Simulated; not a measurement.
**LiCrS2: structure and electronic properties**

Aim: for LiCrS2, relax cell and atoms, compute bands, density of states and charges and locate the band edges and the effective masses.

Computed with an electronic-structure code (DFT r2SCAN, scalar-relativistic, plane waves, PAW, unless a step's input says otherwise).

## Step 1: The structure to begin with

It takes space group P-3m1 (No. 164, trigonal). The conventional cell has a = 3.456 Å, b = 3.456 Å, c = 6.020 Å, α = 90.00°, β = 90.00°, γ = 120.00°. Li (site symmetry -3m) has 6 S at 2.59 Å as nearest neighbours. Cr (site symmetry -3m) is surrounded by 6 S at 2.41 Å. S (site symmetry 3m) has 3 Cr at 2.41 Å and 3 Li at 2.59 Å as nearest neighbours.

Structure file:

```cif
data_structure
_symmetry_space_group_name_H-M 'P 1'
_symmetry_Int_Tables_number 1
_cell_length_a 3.4560
_cell_length_b 3.4560
_cell_length_c 6.0200
_cell_angle_alpha 90.000
_cell_angle_beta 90.000
_cell_angle_gamma 120.000
_cell_volume 62.27
loop_
_atom_site_label
_atom_site_type_symbol
_atom_site_fract_x
_atom_site_fract_y
_atom_site_fract_z
_atom_site_occupancy
Li1 Li 0.00000 0.00000 0.50000 1
Cr1 Cr 0.00000 0.00000 0.00000 1
S1 S 0.33333 0.66667 0.22470 1
S2 S 0.66667 0.33333 0.77530 1
```

Source of the structure: the Crystallography Open Database.

## Step 2: Probe: one point at the start

Input file input.yaml:

```yaml
crystal:
  lattice:
    - [3.4559983565, 0.0, 0.0]
    - [-1.7279991783, 2.9929823722, 0.0]
    - [0.0, 0.0, 6.02]
  atoms:
    - { symbol: Li, position: [0.0, 0.0, 0.5] }
    - { symbol: Cr, position: [0.0, 0.0, 0.0], spin: 3.0 }
    - { symbol: S, position: [0.3333333333, 0.6666666667, 0.2247] }
    - { symbol: S, position: [0.6666666667, 0.3333333333, 0.7753] }
basis:
  ecutwfc: 500
kpoints:
  mp_grid: { grid: [6, 6, 4] }
hamiltonian:
  xc: r2scan
scf:
  occupations: { method: gaussian, width: 0.1 }
  lower_state_search: "off"
output:
  forces: true
  stress: true
  eigenvalues: true
  populations: true
magnetization:
  spin_polarized: true
```

The run is started by

```sh
$ dft run input.yaml --threads 1 --pin off --max-ram 2560MiB --backend cpu --events-out ev --progress --plain --runs-dir out
```

Standard output, shortened:

```text
[...]
this state was not tested for a lower state beside it, because the mixer in use, unlike msr1, does not test its closes by its own steps (another_mixer; see scf.mixing.algorithm and scf.lower_state_search)
SCF converged after 13 iterations
Magnetization: 3.0000 μB (16.0000 up, 13.0000 down)
Absolute magnetization: 3.2995 μB (∫|ρ↑−ρ↓|, with the PAW one-centre terms)
Spin contamination: 0.0544 ħ² per cell (⟨S²⟩ above its minimum at these occupations)
Per-site moments (μB) at R_I (Å): [(-7.150190481185065e-5, 1.0699562523812238), (2.759245821533187, 0.9943807916379033), (-0.04075343845700519, 0.9943807916379035), (-0.04075343845700481, 0.9943807916379033)]
[...]
  atom   4  S     -0.00000000    -0.00000000     0.05335024
[...]
--- Stress (GPa, compression-positive) ---
        2.284142       0.000000       0.000000
        0.000000       2.284142       0.000000
        0.000000       0.000000      -0.153345
  P = ⅓ Tr σ = 1.4716 GPa (14.716 kbar)
--- Band table (eV; the first three rows and the last of 48) ---
  k-point 0 ↑: bands = ["-67.8822", "-39.2034", "-38.0757", "-38.0542", "-38.0542", "-6.6519", "-5.1043", "1.9173", "4.4223", "4.4223", "6.1147", "6.1147", "6.3649", "6.9763", "7.5041", "7.5041", "10.3576", "10.3576", "13.5565", "14.0146"]
[...]
--- Löwdin populations: 4 sites ---
  site symbol       q [e]    m [muB]
     0     Li      2.3482     0.0068
     1     Cr     13.1983     3.0684
     2      S      6.6283    -0.0575
     3      S      6.6283    -0.0575
  spilling = 0.006789 (of n_electrons = 29.000000)
```

Wall time 15 s (1 thread of Intel Xeon Platinum 8559C (Emerald Rapids), shared host); peak memory 0.62 GiB.

By site:

| atom | moment in the atom's sphere (μB) | Löwdin electrons |
| --- | --- | --- |
| Li1 | 0.00 | 2.35 |
| Cr2 | 2.76 | 13.20 |
| S3 | -0.04 | 6.63 |
| S4 | -0.04 | 6.63 |

The Löwdin counts miss 0.20 of the 29 electrons, which the atomic orbitals do not span, so they are no charges.

Read-out: pressure 1.5 GPa, largest force 0.05 eV/Å, gap on this mesh 1.59 eV. By this gap the next run takes a mesh of 9×9×6 and a smearing of 0.02 eV.

## Step 3: The relaxation

Input file input.yaml:

```yaml
crystal:
  lattice:
    - [3.4559983565, 0.0, 0.0]
    - [-1.7279991783, 2.9929823722, 0.0]
    - [0.0, 0.0, 6.02]
  atoms:
    - { symbol: Li, position: [0.0, 0.0, 0.5] }
    - { symbol: Cr, position: [0.0, 0.0, 0.0], spin: 3.04 }
    - { symbol: S, position: [0.3333333333, 0.6666666667, 0.2247] }
    - { symbol: S, position: [0.6666666667, 0.3333333333, 0.7753] }
basis:
  ecutwfc: 500
kpoints:
  mp_grid: { grid: [9, 9, 6] }
hamiltonian:
  xc: r2scan
scf:
  occupations: { method: gaussian, width: 0.02 }
output:
  forces: true
  stress: true
  eigenvalues: true
  populations: true
  write_density: true
  write_potential: true
  elf: true
  volumetric_format: npy
magnetization:
  spin_polarized: true
relax:
  adjacent_minimum: "off"
  f_tol: 0.005
  max_steps: 80
  cell: { stress_tol: 0.05 }
```

The run is started by

```sh
$ dft run input.yaml --threads 1 --pin off --max-ram 2560MiB --backend cpu --events-out ev --progress --plain --runs-dir out
```

Standard output:

```text
Warning: RAYON_NUM_THREADS=1 ignored (pool sized by the plan → 1); use --threads N
Engine: dft, x86_64-unknown-linux-gnu
Pseudopotentials: kind: paw
Pseudopotential: Li, paw, valence charge 3, recommended cutoff 500 eV (meta_gga), Li.paw
Pseudopotential: Cr, paw, valence charge 14, recommended cutoff 500 eV (meta_gga), Cr.paw
Pseudopotential: S, paw, valence charge 6, recommended cutoff 500 eV (meta_gga), S.paw
Functional definition: r2SCAN
  parameter k0 = 0.174
  parameter k1 = 0.065
  parameter a1 = 4.9479
  exchange = r2scan_x(k0 = k0, k1 = k1, a1 = a1)
  correlation = r2scan_c
Crystal: 4 atoms, lattice volume = 62.269 Å³
Basis set: ecut = 500 eV, 1581 PW (Γ), exchange–correlation on 108×108×180 points (64 copies of the dense FFT grid, shifted against one another)
Bands: 21, of which v1, the nominal top of the filled ones, is band 15 counted from 1 (14 counted from 0)
Symmetry: 12 space group operations
Space group: P-3m1 (ITA 164), of the structure as read, at distance tolerance 4.0e-5 Å
Magnetic group: BNS 164.85 (UNI 1315), of the structure as read, at distance tolerance 4.0e-5 Å
k-points: 62 of 486
Non-local potential: Li, projectors of the file, l = 0: 3, l = 1: 2, l = 2: 1
Non-local potential: Cr, projectors of the file, l = 0: 3, l = 1: 2, l = 2: 3, l = 3: 1
Non-local potential: S, projectors of the file, l = 0: 2, l = 1: 2, l = 2: 2
PAW form: soft (Blöchl's): semilocal exchange-correlation on the pseudo side does not see the compensation charge
PAW frozen core: Cr, regenerated for the run's functional (the file was generated under x = pbe(κ = 0.804, μ = 0.2195149727645171), c = pbe(β = 0.06672455060314922))
PAW frozen core: S, regenerated for the run's functional (the file was generated under x = pbe(κ = 0.804, μ = 0.2195149727645171), c = pbe(β = 0.06672455060314922))
PAW one-centre angular grid: Li, 302 points (default); XC on 327 of its mesh's 2665 points in the sphere
PAW one-centre angular grid: Cr, 590 points (default); XC on 160 Gauss nodes
PAW one-centre angular grid: S, 302 points (default); XC on 160 Gauss nodes
Initial density: superposition of atomic densities (chi_scale 0.1, normalization cell, long waves kept (reshape's long-wave potential 0.00 eV rms))
Starting moments: Σ|m| = 3.04 μB on 1 of 4 sites
Initial wavefunctions: pseudopotential atomic-orbital guess
Functional: x = r2scan, c = r2scan; τ floored in thin density (d = 2e-4 eV/Å³)
SCF iter   1: F=—  HF=-5404.095803 eV  |F-HF|=—  |Δ(HF+E_count)|=         —  Δρ=3.37e-2 (↑2.85e-2 ↓3.37e-2)  dr2=1.55e0  dr2_τ=2.24e-2  dr2_m=2.38e-1  M=3.000 μB ∫|m|=3.206 μB  β_m=1.00  ethr=3.10e-3  ⟨swp⟩=5.3  Hψ=11755  notcnv=0
Mixer restart at iter 1: flushing history
preconditioner: auto → Resta (q_TF=auto, 2.402 Å⁻¹)  ε∞=5.4  [insulator: Δε(μ)=0.623 eV  Ē_g=9.743 eV  σ=0.020 eV  W_gap=1.00  n_scr=22 (ndim 8)  ℏωp=20.5 eV  f_vac=0.000  D(μ)=0.00/eV (n_scr^D=0)  ε∞_Penn≈5.4]
spin=Collinear: Resta preconditioning applied to the charge; magnetization (m = ρ↑ − ρ↓) channel mixes plain (no charge-response kernel on spin).
SCF iter   2: F=—  HF=-5404.521421 eV  |F-HF|=—  |Δ(HF+E_count)|=   4.26e-1  Δρ=1.61e-2 (↑1.61e-2 ↓1.54e-2)  dr2=4.80e-1  dr2_τ=4.11e-3  dr2_m=1.33e-2  M=3.000 μB ∫|m|=3.238 μB  β_m=1.00  ethr=3.10e-3  ⟨swp⟩=2.1  Hψ=5973  notcnv=0  defer=235  κ⁻¹=1.0e0(r=1)
SCF iter   3: F=—  HF=-5404.583469 eV  |F-HF|=—  |Δ(HF+E_count)|=   6.20e-2  Δρ=9.32e-3 (↑8.64e-3 ↓9.32e-3)  dr2=1.10e-1  dr2_τ=2.60e-3  dr2_m=9.23e-4  M=3.000 μB ∫|m|=3.246 μB  β_m=1.00  ethr=1.66e-3  ⟨swp⟩=2.2  Hψ=4026  notcnv=0  defer=235  κ⁻¹=3.7e-2(r=2)
SCF iter   4: F=—  HF=-5404.647190 eV  |F-HF|=—  |Δ(HF+E_count)|=         —  Δρ=3.28e-3 (↑3.28e-3 ↓3.14e-3)  dr2=1.58e-2  dr2_τ=2.84e-4  dr2_m=3.81e-4  M=3.000 μB ∫|m|=3.277 μB  β_m=1.00  ethr=3.79e-4  ⟨swp⟩=2.0  Hψ=5036  notcnv=0  defer=237
Mixer restart at iter 4: flushing history
SCF iter   5: F=—  HF=-5404.649680 eV  |F-HF|=—  |Δ(HF+E_count)|=   2.49e-3  Δρ=2.39e-3 (↑2.39e-3 ↓2.35e-3)  dr2=9.77e-3  dr2_τ=1.56e-4  dr2_m=1.80e-5  M=3.000 μB ∫|m|=3.289 μB  β_m=1.00  ethr=5.44e-5  ⟨swp⟩=2.0  Hψ=3388  notcnv=0  defer=237  κ⁻¹=1.0e0(r=1)
SCF iter   6: F=—  HF=-5404.653108 eV  |F-HF|=—  |Δ(HF+E_count)|=   3.43e-3  Δρ=5.68e-4 (↑5.68e-4 ↓5.68e-4)  dr2=7.37e-4  dr2_τ=4.89e-6  dr2_m=3.94e-5  M=3.000 μB ∫|m|=3.304 μB  β_m=1.00  ethr=3.37e-5  ⟨swp⟩=2.5  Hψ=4847  notcnv=0  defer=237  κ⁻¹=3.2e-2(r=2)
SCF iter   7: F=—  HF=-5404.653374 eV  |F-HF|=—  |Δ(HF+E_count)|=   2.66e-4  Δρ=3.02e-4 (↑2.66e-4 ↓3.02e-4)  dr2=2.16e-4  dr2_τ=2.06e-6  dr2_m=4.55e-6  M=3.000 μB ∫|m|=3.300 μB  β_m=1.00  ethr=2.54e-6  ⟨swp⟩=2.8  Hψ=4696  notcnv=0  defer=237  κ⁻¹=5.4e-3(r=3)
SCF iter   8: F=—  HF=-5404.653424 eV  |F-HF|=—  |Δ(HF+E_count)|=   4.99e-5  Δρ=1.67e-4 (↑1.67e-4 ↓1.61e-4)  dr2=7.18e-5  dr2_τ=6.69e-7  dr2_m=4.68e-7  M=3.000 μB ∫|m|=3.295 μB  β_m=1.00  ethr=7.46e-7  ⟨swp⟩=1.7  Hψ=3128  notcnv=0  defer=237  κ⁻¹=2.9e-3(r=4)
SCF iter   9: F=—  HF=-5404.653440 eV  |F-HF|=—  |Δ(HF+E_count)|=   1.69e-5  Δρ=9.42e-5 (↑6.43e-5 ↓9.42e-5)  dr2=7.66e-6  dr2_τ=2.26e-7  dr2_m=1.09e-6  M=3.000 μB ∫|m|=3.294 μB  β_m=1.00  ethr=2.47e-7  ⟨swp⟩=2.0  Hψ=3917  notcnv=0  defer=237  κ⁻¹=1.6e-4(r=5)
SCF iter  10: F=—  HF=-5404.653451 eV  |F-HF|=—  |Δ(HF+E_count)|=   1.08e-5  Δρ=3.02e-5 (↑3.02e-5 ↓2.90e-5)  dr2=1.78e-6  dr2_τ=3.14e-8  dr2_m=5.74e-9  M=3.000 μB ∫|m|=3.296 μB  β_m=1.00  ethr=2.64e-8  ⟨swp⟩=2.0  Hψ=4310  notcnv=0  defer=237  κ⁻¹=7.2e-5(r=6)
SCF iter  11: F=—  HF=-5404.653452 eV  |F-HF|=—  |Δ(HF+E_count)|=   1.04e-6  Δρ=2.23e-5 (↑2.23e-5 ↓1.38e-5)  dr2=4.79e-7  dr2_τ=1.06e-8  dr2_m=7.49e-8  M=3.000 μB ∫|m|=3.296 μB  β_m=1.00  ethr=6.15e-9  ⟨swp⟩=2.1  Hψ=3965  notcnv=0  defer=237  κ⁻¹=9.7e-6(r=7)
SCF iter  12: F=—  HF=-5404.653453 eV  |F-HF|=—  |Δ(HF+E_count)|=   2.63e-7  Δρ=4.86e-6 (↑4.09e-6 ↓4.86e-6)  dr2=4.48e-8  dr2_τ=4.59e-10  dr2_m=2.63e-9  M=3.000 μB ∫|m|=3.296 μB  β_m=1.00  ethr=1.65e-9  ⟨swp⟩=2.0  Hψ=4402  notcnv=0  defer=237  κ⁻¹=1.9e-6(r=8)
SCF iter  13: F=—  HF=-5404.653453 eV  |F-HF|=—  |Δ(HF+E_count)|=   3.64e-8  Δρ=3.78e-6 (↑3.78e-6 ↓2.30e-6)  dr2=2.49e-8  dr2_τ=2.26e-10  dr2_m=9.42e-10  M=3.000 μB ∫|m|=3.296 μB  β_m=1.00  ethr=1.55e-10  ⟨swp⟩=2.0  Hψ=4327  notcnv=0  defer=237  κ⁻¹=4.3e-7(r=8)
SCF iter  14: F=-5404.653453 eV  HF=-5404.653453 eV  |F-HF|=2.48e-9  |Δ(HF+E_count)|=   3.40e-8  Δρ=1.39e-6 (↑1.36e-6 ↓1.39e-6)  dr2=2.62e-9  dr2_τ=5.43e-11  dr2_m=1.84e-10  M=3.000 μB ∫|m|=3.296 μB  ethr=8.59e-11  ⟨swp⟩=10.5  Hψ=16521  notcnv=0
SCF 1 converged in 14 iterations: F = -5404.653453 eV  dr2 = 2.62e-9
relax step   1: F+E_penalty+E_count = -5404.65345264 eV  Δ(F+E_penalty+E_count) = +0.000e0 eV  max|allowed force component| = 5.222e-2 eV/Å  Δτ_max = 0.0000 Å  P = +1.431 GPa  Ω = 62.269 Å³  (14 SCF iters, dr2 threshold 1.00e-7 eV, accepted)
[... 20 lines left out ...]
relax step   2: F+E_penalty+E_count = -5404.65995227 eV  Δ(F+E_penalty+E_count) = -6.500e-3 eV  max|allowed force component| = 1.180e-1 eV/Å  Δτ_max = 0.0187 Å  P = +0.046 GPa  Ω = 63.521 Å³  energy of the carried Pulay correction = -3.337e-4 eV  (10 SCF iters, dr2 threshold 4.00e-7 eV, accepted)
[... 12 lines left out ...]
relax step   3: F+E_penalty+E_count = -5404.66377276 eV  Δ(F+E_penalty+E_count) = -3.820e-3 eV  max|allowed force component| = 1.643e-2 eV/Å  Δτ_max = 0.0069 Å  P = +0.104 GPa  Ω = 63.373 Å³  energy of the carried Pulay correction = -2.948e-4 eV  (7 SCF iters, dr2 threshold 4.00e-7 eV, accepted)
[... 12 lines left out ...]
relax step   4: F+E_penalty+E_count = -5404.66379610 eV  Δ(F+E_penalty+E_count) = -2.334e-5 eV  max|allowed force component| = 1.901e-3 eV/Å  Δτ_max = 0.0007 Å  P = +0.021 GPa  Ω = 63.419 Å³  energy of the carried Pulay correction = -3.069e-4 eV  (7 SCF iters, dr2 threshold 5.86e-8 eV, accepted)
[... 16 lines left out ...]
relax step   5: F+E_penalty+E_count = -5404.66411564 eV  Δ(F+E_penalty+E_count) = -3.195e-4 eV  max|allowed force component| = 1.783e-3 eV/Å  Δτ_max = 0.0000 Å  P = +0.021 GPa  Ω = 63.419 Å³  stress off target by 2.36e-2 GPa  SCF on the basis re-selected at this cell (its energy is not comparable with the rows above)  (11 SCF iters)
basis re-selected at this cell: Δ(F+E_penalty+E_count) = -3.195e-4 eV, ΔP = +0.001 GPa vs the last step (what re-selecting the basis moved, of the pressure what is left beyond the Pulay correction that the steps carried, after the strain that the cell walked since its last selection, with what the two solves' SCF thresholds leave and, on support functions, any second-order correction that the steps lacked; it is no measure of the basis error at this ecutwfc). This SCF's stress stands 2.36e-2 GPa from its target on what of the cell is left free (relax.cell.stress_tol is 5.00e-2 GPa) and its largest allowed force component is 1.78e-3 eV/Å (relax.f_tol is 5.00e-3 eV/Å): within both
SCF converged after 11 iterations
Stability not checked: this state was not tested for a lower state beside it, because the mixer in use, unlike msr1, does not test its closes by its own steps (another_mixer; see scf.mixing.algorithm and scf.lower_state_search)
Magnetization: 3.0000 μB (16.0000 up, 13.0000 down)
Absolute magnetization: 3.3273 μB (∫|ρ↑−ρ↓|, with the PAW one-centre terms)
Spin contamination: 0.0579 ħ² per cell (⟨S²⟩ above its minimum at these occupations)
Per-site moments (μB) at R_I (Å): [(-0.000494065017982594, 1.0781386664186805), (2.7759145137701693, 0.9983055537808733), (-0.046452148966684544, 0.9983055537808737), (-0.04645214896668464, 0.9983055537808733)]
Free energy (F): -5404.664116 eV
Harris-Foulkes:  -5404.664116 eV  (|F-HF|=5.46e-12)
Internal energy: -5404.664116 eV  (E = F + TS)
E sigma→0 (E₀):  -5404.664116 eV
Fermi energy:    8.134518 eV
--- Per-component energies (eV) ---
  E_band       = -380.644558
  E_kinetic    = 578.611877
  E_local      = -2626.544574  (includes V_loc(G=0)·N_el)
  E_nonlocal   = 105.242175
  E_hartree    = 1109.983459
  E_xc         = -332.206966
  E_vxc        = -404.300989  (∫ρ·V_xc dr)
  E_paw        = -2445.925094  (= ΣΔE_a)
  E_vpaw       = -275.745758  (= ΣTr[D̂ρ^β])
  E_aug_tail   = 0.000124  (compensation charges beyond the density's cutoff)
  E_vtau       = 22.125467  (kinetic-family band-sum trace: ∫τ·v_τ [+ j·A + Jᵃ·Aᵃ] dr)
  E_ewald      = -1793.333257
  E_core_change = -0.491861  (= ΣΔE_core)
  E_smearing   = -0.000000  (= −TS)
  E_closure    = -0.000000  (closes the sum)
  Σ components = -5404.664116   (vs F -5404.664116, Δ=0.00e0)
--- Forces (eV/Å), atoms counted from 1 ---
  atom   1  Li     0.00000000     0.00000000     0.00000000
  atom   2  Cr     0.00000000    -0.00000000     0.00000000
  atom   3  S      0.00000000     0.00000000     0.00178346
  atom   4  S      0.00000000    -0.00000000    -0.00178346
  max |Σ_I F_I| component: 2.31e-18 eV/Å
--- Stress (GPa, compression-positive) ---
        0.023598      -0.000000      -0.000000
       -0.000000       0.023598       0.000000
       -0.000000       0.000000       0.016807
  P = ⅓ Tr σ = 0.0213 GPa (0.213 kbar)
--- Band table (eV; the first three rows and the last of 124) ---
  k-point 0 ↑: bands = ["-68.1418", "-39.4582", "-38.3353", "-38.3112", "-38.3112", "-6.7940", "-5.2198", "1.8106", "4.1496", "4.1496", "5.8621", "5.8621", "6.1766", "6.8515", "7.1946", "7.1946", "10.0774", "10.0774", "13.1603", "13.6354", "16.1122"]
  k-point 1 ↑: bands = ["-68.1418", "-39.4582", "-38.3352", "-38.3112", "-38.3112", "-6.7559", "-5.2922", "2.0001", "4.1536", "4.1536", "5.8588", "5.8588", "5.9340", "6.7955", "7.1787", "7.1787", "10.1118", "10.1118", "13.1744", "14.0393", "16.1255"]
  k-point 2 ↑: bands = ["-68.1418", "-39.4583", "-38.3351", "-38.3112", "-38.3112", "-6.6684", "-5.4459", "2.4554", "4.1616", "4.1616", "5.3433", "5.8521", "5.8521", "6.7351", "7.1474", "7.1474", "10.1814", "10.1814", "13.4295", "14.5266", "16.1901"]
  k-point 61 ↓: bands = ["-64.3638", "-39.4562", "-34.5464", "-34.4977", "-34.4977", "-4.9628", "-4.9628", "2.9912", "2.9912", "3.0492", "4.2409", "5.3062", "5.3062", "10.2050", "10.6282", "10.6282", "11.1362", "11.1362", "14.2030", "14.2030", "15.9664"]
--- Relaxed structure (4 steps of the walk, 4 accepted, 1 SCFs on fresh bases) ---
  F+E_penalty+E_count = -5404.66411564 eV   max|allowed force component| = 1.783e-3 eV/Å   (the final SCF, on the basis selected at the relaxed cell)
  cell:  # Å, volume = 63.4191 Å³
    - [3.4961178574692173, 2.9202716147307436e-11, 4.4780748937814075e-34]
    - [-1.7480589287598989, 3.0277268791781644, -1.269505792409125e-34]
    - [1.2675575370482177e-33, -5.850265555607161e-34, 5.991245735640288]
  atoms:
    - { symbol: Li, position: [-1.3272326710902135e-33, -9.384110838241201e-36, 0.5000000000000001] }
    - { symbol: Cr, position: [-7.748334182787081e-34, 6.702936329646545e-36, -1.5996095883614922e-35] }
    - { symbol: S, position: [0.3333333333333333, 0.6666666666666667, 0.22285929278765723] }
    - { symbol: S, position: [0.6666666666666667, 0.3333333333333333, 0.7771407072123431] }
--- Löwdin populations: 4 sites ---
  site symbol       q [e]    m [muB]
     0     Li      2.3481     0.0062
     1     Cr     13.1920     3.0844
     2      S      6.6312    -0.0658
     3      S      6.6312    -0.0658
  spilling = 0.006811 (of n_electrons = 29.000000)
```

Wall time 2 min (1 thread of Intel Xeon Platinum 8559C (Emerald Rapids), shared host); peak memory 0.75 GiB.

Step by step:

| step | energy from step 1 (eV/cell) | largest force component (eV/Å) | pressure (GPa) | volume (Å³) |
| --- | --- | --- | --- | --- |
| 1 | 0.0000 | 0.0522 | 1.43 | 62.27 |
| 2 | -0.0065 | 0.1180 | 0.05 | 63.52 |
| 3 | -0.0103 | 0.0164 | 0.10 | 63.37 |
| 4 | -0.0103 | 0.0019 | 0.02 | 63.42 |
| 5 | -0.0107 | 0.0018 | 0.02 | 63.42 |

Step 1 is the start. Step 5 repeats the geometry before it on a plane-wave basis chosen anew for that cell, so its energy need not be comparable with the rows above.

|  | before | after | change |
| --- | --- | --- | --- |
| a (Å) | 3.456 | 3.496 | +1.2 % |
| b (Å) | 3.456 | 3.496 | +1.2 % |
| c (Å) | 6.020 | 5.991 | -0.5 % |
| volume (Å³/atom) | 15.57 | 15.85 | +1.8 % |
| shortest distance (Å) | 2.411 | 2.420 | +0.4 % |
| space group (0.01 Å) | P-3m1 | P-3m1 | same |

The run keeps the 12 symmetry operations of the start, so it could not have lowered the symmetry.

Site by site:

| atom | moment in the atom's sphere (μB) | Löwdin electrons |
| --- | --- | --- |
| Li1 | 0.00 | 2.35 |
| Cr2 | 2.78 | 13.19 |
| S3 | -0.05 | 6.63 |
| S4 | -0.05 | 6.63 |

The Löwdin counts miss 0.20 of the 29 electrons, which the atomic orbitals do not span, so they are no charges.

Density in a lattice plane of the grid's cell (edges 3.50 and 5.99 Å, at 0.000 of the third edge), which holds Li and Cr.

Ten even steps from ' ' (0.04 e/Å³) to '@' (22.81 e/Å³):
```
**==..                  ..==
....                      ..
                            
                            
                            
                            
                            
                            
::..                      ..
==::                      ::
::..                      ..
                            
                            
                            
                            
                            
                            
....                      ..
**==..                  ..==
@@##--                  --##
```
Columns run along the first of these edges and rows up along the second, over one cell in 14 and 20 even steps from the bottom left corner. Atoms in the plane (fractional): Li at (1.00, 0.50), Cr at (1.00, 1.00).

ELF in the same plane.

Ten even steps from ' ' (0.01) to '@' (1.00):
```
%%%%**::....::::::....::**%%
##++--....==++++++==....--++
::::..::==**######**==....::
......--**##########**--....
  ..::==**##########**==::..
    ..--++##########++--..  
      ::==**********==::    
::      ::--==++==--::      
@@%%--    ..........    --%%
@@@@**                  **@@
@@%%--    ..........    --%%
::      ::--==++==--::      
      ::==**********==::    
    ..--++##########++--..  
  ..::==**##########**==::..
......--**##########**--....
::::....==**######**==::..::
##++--....==++++++==....--++
%%%%**::....::::::....::**%%
@@@@##==..  ......  ..==##@@
```
Columns run along the first of these edges and rows up along the second, over one cell in 14 and 20 even steps from the bottom left corner. Atoms in the plane (fractional): Li at (1.00, 0.50), Cr at (1.00, 1.00).

Both are smooth fields of the valence electrons: close to the nuclei they are not physical.

Spin density (up less down) in a lattice plane of the grid's cell (edges 3.50 and 5.99 Å, at 0.000 of the third edge), which holds Li and Cr.

Values in e/Å³, 12 rows by 8 columns:
```
 1.72  0.58  0.11  0.02  0.00  0.02  0.11  0.58
 0.18  0.10  0.03  0.00 -0.01  0.00  0.03  0.10
 0.03  0.02  0.00 -0.01 -0.02 -0.01  0.00  0.02
 0.00  0.00  0.00  0.00 -0.01  0.00  0.00  0.00
 0.00  0.00  0.00  0.00  0.00  0.00  0.00  0.00
 0.00  0.00  0.00  0.00  0.00  0.00  0.00  0.00
 0.00  0.00  0.00  0.00  0.00  0.00  0.00  0.00
 0.00  0.00  0.00  0.00 -0.01  0.00  0.00  0.00
 0.03  0.02  0.00 -0.01 -0.02 -0.01  0.00  0.02
 0.18  0.10  0.03  0.00 -0.01  0.00  0.03  0.10
 1.72  0.58  0.11  0.02  0.00  0.02  0.11  0.58
 4.79  1.92  0.30  0.04  0.00  0.04  0.30  1.92
```
Columns run along the first of these edges and rows up along the second, over one cell in 8 and 12 even steps from the bottom left corner. Atoms in the plane (fractional): Li at (1.00, 0.50), Cr at (1.00, 1.00).

Outside the cores ELF peaks at 0.91 beside S, off the lines to its neighbours, 0.9 Å from S; 0.89 on the S–Cr line, 0.9 Å from S.

(Part 1 of 4 ends here.)
